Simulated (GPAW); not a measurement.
# SiRu (Pm-3m) in GPAW: single point with LDA+U

Aim: the single point of SiRu with LDA+U.

Everything below comes from runs of GPAW 26.7.0. Logs are shortened: lines on timing, memory, paths and dates and some standing lists are left out, and cuts for length are marked. The log counts tension as positive stress, the text compression.

## Step 1: The structure

It takes space group Pm-3m (No. 221, cubic). Conventional cell: a = 2.916 Å, b = 2.916 Å, c = 2.916 Å, α = 90.00°, β = 90.00°, γ = 90.00°. Ru (site symmetry m-3m) has 8 Si at 2.53 Å as nearest neighbours. Around Si (site symmetry m-3m) lie 8 Ru at 2.53 Å.

The cell comes from a database or a generator and needn't be the stable form of this composition.

## Step 2: Single point, LDA+U

File run.py:

```python
from ase.dft.bandgap import bandgap
from ase.io import write
from ase.spacegroup import crystal
from ase.units import GPa
from gpaw import GPAW, PW

# Ru 1a
# Si 1b
atoms = crystal(['Ru', 'Si'],
                basis=[[0.0, 0.0, 0.0],
                       [0.5, 0.5, 0.5]],
                spacegroup=221, setting=1,  # Pm-3m
                cellpar=[2.91612407, 2.91612407, 2.91612407, 90.0, 90.0, 90.0],
                primitive_cell=True)

calc = GPAW(mode=PW(450),
            xc='LDA',
            kpts={'size': (7, 7, 7), 'gamma': True},
            occupations={'name': 'fermi-dirac', 'width': 0.05},
            setups={'Ru': ':d,5.0'},
            nbands=20,
            maxiter=120,
            txt='gpaw.txt')
atoms.calc = calc
energy = atoms.get_potential_energy()
forces = atoms.get_forces()
stress = atoms.get_stress()
calc.write('gs.gpw')
write('result.traj', atoms)
print(f'Energy: {energy:.6f} eV')
print('Forces (eV/A):')
print(forces.round(4))
print('Stress (GPa):', (stress / GPa).round(3))
print('Fermi level:', round(calc.get_fermi_level(), 4), 'eV')
print(f'Gap: {bandgap(calc)[0]:.4f} eV, direct: {bandgap(calc, direct=True)[0]:.4f} eV')
```

Potentials or basis: the program's PAW data sets (release 1.2.1) made for this functional, pw.

Command:

```console
$ OMP_NUM_THREADS=1 python run.py
```

gpaw.txt:

```text
__  _  _
 | _ |_)|_||  |
 |__||  | ||/\| - 26.7.0

Input parameters:
  mode=PW(ecut=450.00000000000006),
  kpts=MonkhorstPack(size=(7, 7, 7), gamma=True),
  maxiter=120,
  nbands=20,
  occupations=Occupations(name='fermi-dirac', width=0.05),
  setups={'Ru': ':d,5.0'},
  xc=XC(name='LDA')

Diagonalizing LCAO Hamiltonian
Converting LCAO to pw mode
   .------.
  /|      |
 * |      |
 | | Si   |
 | .------.
 |/      /
 Ru-----*

Atoms  # Å, Bohr magnetons
|   | symbol |        x |        y |        z |    initial magnetic moments |
|---|--------|----------|----------|----------|-----------------------------|
| 0 |     Ru | 0.000000 | 0.000000 | 0.000000 | ( 0.0000,  0.0000,  0.0000) |
| 1 |     Si | 1.458062 | 1.458062 | 1.458062 | ( 0.0000,  0.0000,  0.0000) |

Unit cell  # Å
| periodic |        x |        y |        z |  lengths |    angles |
|----------|----------|----------|----------|----------|-----------|
|      yes | 2.916124 | 0.000000 | 0.000000 | 2.916124 | 90.000000 |
|      yes | 0.000000 | 2.916124 | 0.000000 | 2.916124 | 90.000000 |
|      yes | 0.000000 | 0.000000 | 2.916124 | 2.916124 | 90.000000 |

Number of symmetries: 48
Symmetry operations  # r_c * U_cc + t_c -> r_c
|    | kind |            matrix            |
|----|------|------------------------------|
|  0 |  E   |  1, 0, 0,  0, 1, 0,  0, 0, 1 |
|  1 |  σ   |  1, 0, 0,  0, 1, 0,  0, 0,-1 |
|  2 |  σ   |  1, 0, 0,  0, 0, 1,  0, 1, 0 |
|  3 |  C4  |  1, 0, 0,  0, 0, 1,  0,-1, 0 |
|  4 |  C4  |  1, 0, 0,  0, 0,-1,  0, 1, 0 |
|  5 |  σ   |  1, 0, 0,  0, 0,-1,  0,-1, 0 |
|  6 |  σ   |  1, 0, 0,  0,-1, 0,  0, 0, 1 |
|  7 |  C2  |  1, 0, 0,  0,-1, 0,  0, 0,-1 |
|  8 |  σ   |  0, 1, 0,  1, 0, 0,  0, 0, 1 |
|  9 |  C2  |  0, 1, 0,  1, 0, 0,  0, 0,-1 |
| 10 |  C3  |  0, 1, 0,  0, 0, 1,  1, 0, 0 |
| 11 |  S6  |  0, 1, 0,  0, 0, 1, -1, 0, 0 |
| 12 |  S6  |  0, 1, 0,  0, 0,-1,  1, 0, 0 |
| 13 |  C3  |  0, 1, 0,  0, 0,-1, -1, 0, 0 |
| 14 |  C4  |  0, 1, 0, -1, 0, 0,  0, 0, 1 |
| 15 |  S4  |  0, 1, 0, -1, 0, 0,  0, 0,-1 |
| 16 |  C3  |  0, 0, 1,  1, 0, 0,  0, 1, 0 |
| 17 |  S6  |  0, 0, 1,  1, 0, 0,  0,-1, 0 |
| 18 |  σ   |  0, 0, 1,  0, 1, 0,  1, 0, 0 |
| 19 |  C4  |  0, 0, 1,  0, 1, 0, -1, 0, 0 |
| 20 |  C2  |  0, 0, 1,  0,-1, 0,  1, 0, 0 |
| 21 |  S4  |  0, 0, 1,  0,-1, 0, -1, 0, 0 |
| 22 |  S6  |  0, 0, 1, -1, 0, 0,  0, 1, 0 |
| 23 |  C3  |  0, 0, 1, -1, 0, 0,  0,-1, 0 |
| 24 |  S6  |  0, 0,-1,  1, 0, 0,  0, 1, 0 |
| 25 |  C3  |  0, 0,-1,  1, 0, 0,  0,-1, 0 |
| 26 |  C4  |  0, 0,-1,  0, 1, 0,  1, 0, 0 |
| 27 |  σ   |  0, 0,-1,  0, 1, 0, -1, 0, 0 |
| 28 |  S4  |  0, 0,-1,  0,-1, 0,  1, 0, 0 |
| 29 |  C2  |  0, 0,-1,  0,-1, 0, -1, 0, 0 |
| 30 |  C3  |  0, 0,-1, -1, 0, 0,  0, 1, 0 |
| 31 |  S6  |  0, 0,-1, -1, 0, 0,  0,-1, 0 |
| 32 |  C4  |  0,-1, 0,  1, 0, 0,  0, 0, 1 |
| 33 |  S4  |  0,-1, 0,  1, 0, 0,  0, 0,-1 |
| 34 |  S6  |  0,-1, 0,  0, 0, 1,  1, 0, 0 |
| 35 |  C3  |  0,-1, 0,  0, 0, 1, -1, 0, 0 |
| 36 |  C3  |  0,-1, 0,  0, 0,-1,  1, 0, 0 |
| 37 |  S6  |  0,-1, 0,  0, 0,-1, -1, 0, 0 |
| 38 |  σ   |  0,-1, 0, -1, 0, 0,  0, 0, 1 |
| 39 |  C2  |  0,-1, 0, -1, 0, 0,  0, 0,-1 |
| 40 |  σ   | -1, 0, 0,  0, 1, 0,  0, 0, 1 |
| 41 |  C2  | -1, 0, 0,  0, 1, 0,  0, 0,-1 |
| 42 |  C2  | -1, 0, 0,  0, 0, 1,  0, 1, 0 |
| 43 |  S4  | -1, 0, 0,  0, 0, 1,  0,-1, 0 |
| 44 |  S4  | -1, 0, 0,  0, 0,-1,  0, 1, 0 |
| 45 |  C2  | -1, 0, 0,  0, 0,-1,  0,-1, 0 |
| 46 |  C2  | -1, 0, 0,  0,-1, 0,  0, 0, 1 |
| 47 |  i   | -1, 0, 0,  0,-1, 0,  0, 0,-1 |

BZ-sampling:
  Number of BZ points: 343
  Number of IBZ points: 20

  Monkhorst-Pack size: [7, 7, 7]
  Monkhorst-Pack shift: [0, 0, 0]

K-points  # in reciprocal-cell coordinates
|     |                                coordinates |     weight |
|-----|--------------------------------------------|------------|
|   0 | (  0.00000000,   0.00000000,   0.00000000) | 0.00291545 |
|   1 | (  0.14285714,   0.00000000,   0.00000000) | 0.01749271 |
|   2 | (  0.14285714,   0.14285714,   0.00000000) | 0.03498542 |
|   3 | (  0.14285714,   0.14285714,   0.14285714) | 0.02332362 |
|   4 | (  0.28571429,   0.00000000,   0.00000000) | 0.01749271 |
|   5 | (  0.28571429,   0.14285714,   0.00000000) | 0.06997085 |
|   6 | (  0.28571429,   0.14285714,   0.14285714) | 0.06997085 |
|   7 | (  0.28571429,   0.28571429,   0.00000000) | 0.03498542 |
|   8 | (  0.28571429,   0.28571429,   0.14285714) | 0.06997085 |
|   9 | (  0.28571429,   0.28571429,   0.28571429) | 0.02332362 |
| ... |                                            |            |
|  19 | (  0.42857143,   0.42857143,   0.42857143) | 0.02332362 |

Plane wave coefficients: 543
Cutoff: 450.00000000000006 eV

Spin-components: 1 (collinear spins)
Bands:           20
Projectors:      11
Spin-degeneracy: 2
Datatype:        complex128

Parallelization:
  kpt:    1
  domain: 1
  band:   1

Density:
  Valence electrons: 20.0
  Components: 1
  Grid points: [15 15 15]
  Charge: 0.0  # |e|

Potential:
  Grid points: [15 15 15]

species:
  Ru:
    name:    Ruthenium
    Z:       44.0
    valence: 16
    core:    28
    charge:  0.0  # [|e|]
    Hubbard: {U: 5.0,  # eV
              l: 2,
              scale: True}
    compensation charges:
      type: gauss
      rc: 0.39  # [Å]
      lmax: 2
    cutoffs:
      filter: 2.16  # [Å]
      core: 1.30  # [Å]
    projectors
    | kind |    occ | energy [eV] | rcut [Å] |
    |------|--------|-------------|----------|
    |   4s |  2.000 |     -76.385 |    1.281 |
    |   5s |  1.000 |      -4.507 |    1.281 |
    |   4p |  6.000 |     -46.536 |    1.286 |
    |   5p |  0.000 |      -1.033 |    1.286 |
    |   4d |  7.000 |      -5.402 |    1.254 |
    |    d |        |      21.810 |    1.254 |

    Using partial waves for Ru as LCAO basis

  Si:
    name:    Silicon
    Z:       14.0
    valence: 4
    core:    10
    charge:  0.0  # [|e|]
    compensation charges:
      type: gauss
      rc: 0.33  # [Å]
      lmax: 2
    cutoffs:
      filter: 1.86  # [Å]
      core: 2.06  # [Å]
    projectors
    | kind |    occ | energy [eV] | rcut [Å] |
    |------|--------|-------------|----------|
    |   3s |  2.000 |     -10.878 |    1.058 |
    |   3p |  2.000 |      -4.162 |    1.058 |
    |    s |        |      16.334 |    1.058 |
    |    p |        |      23.049 |    1.058 |
    |    d |        |       0.000 |    1.058 |

    Using partial waves for Si as LCAO basis

Reference energy: -130982.128138  # eV

eigensolver:
  PPCG
  Converge bands: occupied
  niter=2

density mixing:
  MSR1-Mixer
  Pratt-step length: 0.05
  Maximum mixing coefficient: 0.75
  Old densities: 10
  SVD Regularization: 0.005
  Good broyden scale: 1.0
  Trust region scale: 1.0
  Backstep threshold: 4.0
  History deletion threshold: 6.0
  Fourier metric: weight=20.0, sigma=0.015

occupation numbers:
  Fermi-Dirac:
    width: 0.0500  # eV

poisson solver:
  ecut: 3600.0000000000005  # eV

xc functional:
  name: None

convergence criteria:
- Maximum [total energy] change in last 3 cyles: 0.0005 eV / valence electron
- Maximum integral of absolute [dens]ity change: 0.0001 electrons / valence electron
- Maximum integral of absolute [eigenst]ate change: 4e-08 eV^2 / valence electron
maximum number of iterations: 120

SCF iterations
|iter     | |      energy | eigst |  dens |
|---------|-|-------------|-------|-------|
|iter:   1| |  -13.628546 | +0.36 |       |
|iter:   2| |  -13.549055 | -2.70 | -1.21 |
|iter:   3| |  -13.449179 | -2.17 | -1.27 |
|iter:   4| |  -13.502602 | -3.30 | -1.74 |
|iter:   5| |  -13.549133 | -3.29 | -1.98 |
|iter:   6| |  -13.562978 | -4.09 | -2.56 |
|iter:   7| |  -13.563855 | -5.82 | -3.11 |
|iter:   8| |  -13.564003c| -5.68 | -3.35 |
|iter:   9| |  -13.564004c| -7.40c| -3.96 |
|iter:  10| |  -13.564004c| -8.11c| -4.33c|

Converged in 10 steps
Energy contributions relative to reference atoms: (reference = -130982.128138)

Energy contributions:
  Kinetic:          15.604532
  Coulomb:         -13.619581
  Zero:             -0.576715
  External:          0.000000
  Xc:              -14.969441
  Entropy:          -0.005601
  Spinorbit:         0.000000
  ----------------------------
  Free energy:     -13.566805
  Extrapolated:    -13.564004

dipole moment: (-10.083740, -10.083740, -10.083740)  # |e|*Ang

Fermi level: 12.677
Eigenvalues  # (at kpt = [0.000, 0.000, 0.000])
| band index |      eig [eV] | occ [0-2] |
|------------|---------------|-----------|
|          0 |       -58.750 |     2.000 |
|        ... |               |           |
|          2 |       -28.844 |     2.000 |
|          3 |       -28.844 |     2.000 |
|          4 |        -0.194 |     2.000 |
|          5 |         7.963 |     2.000 |
|          6 |         7.963 |     2.000 |
|          7 |        10.867 |     2.000 |
[... 8 lines left out ...]
|         16 |        32.044 |     0.000 |
|         17 |        32.044 |     0.000 |
|        ... |               |           |
|         19 |        32.502 |     0.000 |

No gap
No difference between direct/indirect transitions

Forces  # eV/Ang
|        x |        y |        z |
|----------|----------|----------|
|  0.00000 |  0.00000 |  0.00000 |  # Ru   0
| -0.00000 | -0.00000 | -0.00000 |  # Si   1

Stress tensor  # eV/Ang^3
|        x |        y |        z |
|----------|----------|----------|
| 0.082141 | 0.000000 | 0.000000 |
| 0.000000 | 0.082141 | 0.000000 |
| 0.000000 | 0.000000 | 0.082141 |

# Writing to gs.gpw (mode='')
```

Wall time 5.6 s (1 thread of Arm Neoverse V1, shared host); peak memory 0.13 GiB.

Results:

- Free energy: -13.5668 eV
- Pressure: -13.2 GPa
- Band gap on the k mesh: none (metal or under the smearing width)

Caveat: the cutoff is short for stress and forces, so pressures can be off by a GPa or more; U without spin polarisation on a metal has little footing; the U is typed as a test and isn't derived for this compound.
